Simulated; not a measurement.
# SnS: stress in a strained cell

Aim: deform SnS (x and y strained by +3 %, z held) and compute stress, forces and field gradients with LAPW, PAW and all-electron datasets made for the crystal.

Computed with an electronic-structure code (DFT PBE, scalar-relativistic, unless a step's input says otherwise).

## 1. The starting structure

It takes space group Fm-3m (No. 225, cubic). Conventional cell: a = 5.800 Å, b = 5.800 Å, c = 5.800 Å, α = 90.00°, β = 90.00°, γ = 90.00°. Sn (site symmetry m-3m) has 6 S at 2.90 Å as nearest neighbours. S (site symmetry m-3m) has 6 Sn at 2.90 Å as nearest neighbours.

Structure file:

```xyz
2
Lattice="0.0000 2.9000 2.9000 2.9000 0.0000 2.9000 2.9000 2.9000 0.0000" Properties=species:S:1:pos:R:3 pbc="T T T"
Sn    2.9000    2.9000    2.9000
S     0.0000    0.0000    0.0000
```

Atoms are numbered in the order of the input: Sn1, S2.

## 2. The deformed structure

Space group Fm-3m before, I4/mmm after.

## 3. LAPW, all electrons

Input file input.yaml:

```yaml
crystal:
  lattice:
    - [0.0, 2.987, 2.9]
    - [2.987, 0.0, 2.9]
    - [2.987, 2.987, 0.0]
  atoms:
    - { symbol: Sn, position: [0.5, 0.5, 0.5] }
    - { symbol: S, position: [0.0, 0.0, 0.0] }
kpoints:
  mp_grid: { grid: [9, 9, 9] }
scf:
  occupations: { method: fermi_dirac, width: 0.03 }
hamiltonian:
  xc: pbe
  pseudopotentials: { kind: all_electron, lapw: { basis_error: 0.0005 } }
output:
  forces: true
  stress: true
  eigenvalues: true
```

The program printed, shortened:

```text
LAPW: plane waves up to 7.173 Å⁻¹, error target 5.0e-4 eV per atom; small_component_spin mean_spin; S in spheres of 1.294 Å, 14 of its electrons in bands, Dirac shells []; Sn in spheres of 1.606 Å, 22 of its electrons in bands, Dirac shells []
[...]
Pseudopotentials: kind: all_electron
Pseudopotential: Sn, LAPW, valence charge 22, Koelling and Harmon's equation, gaussian nucleus
Pseudopotential: S, LAPW, valence charge 14, Koelling and Harmon's equation, gaussian nucleus
Functional definition: PBE
[...]
Crystal: 2 atoms, lattice volume = 51.749 Å³
Basis set: ecut = 196.04718702606786 eV, 331 PW (Γ), exchange–correlation at level 2
Bands: 22, of which v1, the nominal top of the filled ones, is band 18 counted from 1 (17 counted from 0)
Symmetry: 16 space group operations
Space group: I4/mmm (ITA 139), of the structure as read, at distance tolerance 3.7e-5 Å
k-points: 75 of 729
[...]
SCF iter   1: F=—  HF=-178953.302408 eV  |F-HF|=—  |Δ(HF+E_count)|=         —  Δρ=3.14e-2  dr2=1.17e0  ethr=3.24e-3  ⟨swp⟩=2.0  Hψ=10813  notcnv=0
[...]
the basis was enlarged: its passes take 52.1 KiB over the memory plan, 1 of 1 planned eigensolver slots
[...]
SCF iter   7: F=-178952.915730 eV  HF=-178952.915730 eV  |F-HF|=3.64e-8  |Δ(HF+E_count)|=   2.42e-7  Δρ=7.11e-6  dr2=4.03e-8  ethr=1.00e-8  ⟨swp⟩=2.0  Hψ=4952  notcnv=0
[...]
SCF converged after 7 iterations
Free energy (F): -178952.915730 eV
[...]
E sigma→0 (E₀):  -178952.915730 eV
Entropy (-TS):   -0.000000 eV (-0.000 meV/atom)
Fermi energy:    9.964822 eV
[...]
--- Forces (eV/Å), atoms counted from 1 ---
  atom   1  Sn    -0.00000000     0.00000000    -0.00000000
  atom   2  S     -0.00000000     0.00000000    -0.00000000
[...]
--- Stress (GPa, compression-positive) ---
       -2.599200       0.000000       0.000000
        0.000000      -2.599200       0.000000
        0.000000       0.000000       0.414388
  P = ⅓ Tr σ = -1.5947 GPa (-15.947 kbar)
--- Band table (eV; the first three rows and the last of 75) ---
  k-point 0: bands = ["-195.9289", "-140.7100", "-140.7097", "-140.7097", "-119.9376", "-75.7286", "-75.7286", "-75.7146", "-11.9505", "-11.9426", "-11.9426", "-11.9419", "-11.9288", "-3.8624", "4.7159", "7.1489", "7.4110", "7.4110", "14.0729", "14.0729", "14.7437", "15.6873"]
[...]
```

It took 7.7 s on 1 thread, shared host.

Result: pressure -1.59 GPa; gap on the k mesh 0.72 eV (an odd mesh misses the zone boundary).

## 4. PAW with frozen cores

input.yaml: that of step 3 with these lines changed.

```diff
@@ -14,3 +14,3 @@
   xc: pbe
-  pseudopotentials: { kind: all_electron, lapw: { basis_error: 0.0005 } }
+  pseudopotentials: { kind: paw }
 output:
@@ -19 +19,2 @@
   eigenvalues: true
+  efg: { contact_densities: true }
```

The program printed, shortened:

```text
Sn: output.efg is read without spin–orbit coupling, which moves field gradients at and beside such atoms by some per cent and up to a factor of two; PAW files take it under magnetization.noncollinear and magnetization.spin_orbit
[...]
Pseudopotentials: kind: paw
Pseudopotential: Sn, paw, valence charge 14, recommended cutoff 420 eV (normal)
Pseudopotential: S, paw, valence charge 6, recommended cutoff 420 eV (normal)
[... 1 set-up line as earlier in the session ...]
[...]
Crystal: 2 atoms, lattice volume = 51.749 Å³
Basis set: ecut = 420 eV, 981 PW (Γ), exchange–correlation on 60×60×60 points (8 copies of the dense FFT grid, shifted against one another)
Bands: 14, of which v1, the nominal top of the filled ones, is band 10 counted from 1 (9 counted from 0)
[... 2 set-up lines as earlier in the session ...]
k-points: 75 of 729
[...]
--- Forces (eV/Å), atoms counted from 1 ---
  atom   1  Sn     0.00000000     0.00000000    -0.00000000
  atom   2  S     -0.00000000     0.00000000    -0.00000000
[...]
--- Stress (GPa, compression-positive) ---
       -2.600911       0.000000       0.000000
        0.000000      -2.600911       0.000000
        0.000000       0.000000       0.414159
  P = ⅓ Tr σ = -1.5959 GPa (-15.959 kbar)
--- PAW observables at the nuclei: V_zz in 10²¹ V/m², potentials from the cell's mean, atoms counted from 1 ---
  atom   1  Sn V_zz =    -4.029878   η = 0.0000   by run symmetry: allowed
            electrostatic potential = -8170.312061 V   contact ρ = 1236497.086218 e/Å³
  atom   2  S  V_zz =    -0.151395   η = 0.0000   by run symmetry: allowed
            electrostatic potential = -1634.395170 V   contact ρ = 19771.667513 e/Å³
--- Band table (eV; the first three rows and the last of 75) ---
  k-point 0: bands = ["-13.8148", "-13.8062", "-13.8055", "-13.8055", "-13.7912", "-5.7289", "2.8491", "5.2829", "5.5449", "5.5449", "12.2062", "12.2062", "12.8776", "13.8213"]
[...]
```

It took 2.6 s on 1 thread, shared host.

This run gives: pressure -1.60 GPa; gap on the k mesh 0.72 eV (an odd mesh misses the zone boundary); Vzz Sn1 -4.03 (η = 0.00), S2 -0.15 (η = 0.00) (10²¹ V/m²).

## 5. Datasets made for this crystal

input.yaml: that of step 4 with these lines changed.

```diff
@@ -14,3 +14,3 @@
   xc: pbe
-  pseudopotentials: { kind: paw }
+  pseudopotentials: { kind: all_electron, datasets: crystal }
 output:
```

The program printed, shortened:

```text
[...]
Sn: output.efg is read without spin–orbit coupling, which moves field gradients at and beside such atoms by some per cent and up to a factor of two; PAW files take it under magnetization.noncollinear and magnetization.spin_orbit
[...]
[... 1 set-up line as earlier in the session ...]
Pseudopotential: Sn, paw, valence charge 14, recommended cutoff 260 eV (normal), Koelling and Harmon's equation, gaussian nucleus
Pseudopotential: S, paw, valence charge 6, recommended cutoff 260 eV (normal), Koelling and Harmon's equation, gaussian nucleus
[... 1 set-up line as earlier in the session ...]
[...]
Crystal: 2 atoms, lattice volume = 51.749 Å³
Basis set: ecut = 260 eV, 515 PW (Γ), exchange–correlation on 48×48×48 points (8 copies of the dense FFT grid, shifted against one another)
Bands: 14, of which v1, the nominal top of the filled ones, is band 10 counted from 1 (9 counted from 0)
[... 1 set-up line as earlier in the session ...]
[...]
--- Forces (eV/Å), atoms counted from 1 ---
  atom   1  Sn     0.00000000     0.00000000     0.00000000
  atom   2  S     -0.00000000     0.00000000    -0.00000000
[...]
--- Stress (GPa, compression-positive) ---
       -2.599346       0.000000       0.000000
        0.000000      -2.599346       0.000000
        0.000000       0.000000       0.414406
  P = ⅓ Tr σ = -1.5948 GPa (-15.948 kbar)
--- PAW observables at the nuclei: V_zz in 10²¹ V/m², potentials from the cell's mean, atoms counted from 1 ---
  atom   1  Sn V_zz =    -4.119412   η = 0.0000   by run symmetry: allowed
            electrostatic potential = -8170.269954 V   contact ρ = 1236409.155125 e/Å³
  atom   2  S  V_zz =    -0.149001   η = 0.0000   by run symmetry: allowed
            electrostatic potential = -1634.325714 V   contact ρ = 19789.770928 e/Å³
--- Band table (eV; the first three rows and the last of 75) ---
  k-point 0: bands = ["-11.9504", "-11.9428", "-11.9428", "-11.9419", "-11.9292", "-3.8623", "4.7160", "7.1489", "7.4111", "7.4111", "14.0730", "14.0730"]
[...]
```

Run time: 4.9 s. Hardware: 1 thread, shared host.

In short: pressure -1.59 GPa; gap on the k mesh 0.72 eV (an odd mesh misses the zone boundary); Vzz Sn1 -4.12 (η = 0.00), S2 -0.15 (η = 0.00) (10²¹ V/m²).

## 6. Side by side

Stress (GPa, compression positive):

```
          method     xx     yy    zz    yz    xz    xy
            LAPW  -2.60  -2.60  0.41  0.00  0.00  0.00
             PAW  -2.60  -2.60  0.41  0.00  0.00  0.00
crystal datasets  -2.60  -2.60  0.41  0.00  0.00  0.00
```

```
          method  pressure (GPa)  gap on the k mesh (eV)  Vzz Sn1 (10²¹ V/m²)  Vzz S2 (10²¹ V/m²)  SCF cycles, all passes   time
            LAPW           -1.59                    0.72                    –                   –                       7  7.7 s
             PAW           -1.60                    0.72                -4.03               -0.15                       6  2.6 s
crystal datasets           -1.59                    0.72                -4.12               -0.15                       7  4.9 s
```

## 7. Summary of results

```
                                 quantity                                              value
                                 pressure  LAPW -1.59, PAW -1.60, crystal datasets -1.59 GPa
largest shear or deviatoric stress (LAPW)                                           2.01 GPa
```

What this shows: The largest part of the stress beyond the pressure is 2.01 GPa in size, in the zz component; the atoms are carried along and not relaxed. No run of the undeformed cell stands beside it, so the pressure holds what the given cell had before the change. PAW: stress within 0.01 GPa of LAPW. Crystal datasets: stress within 0.01 GPa of LAPW.
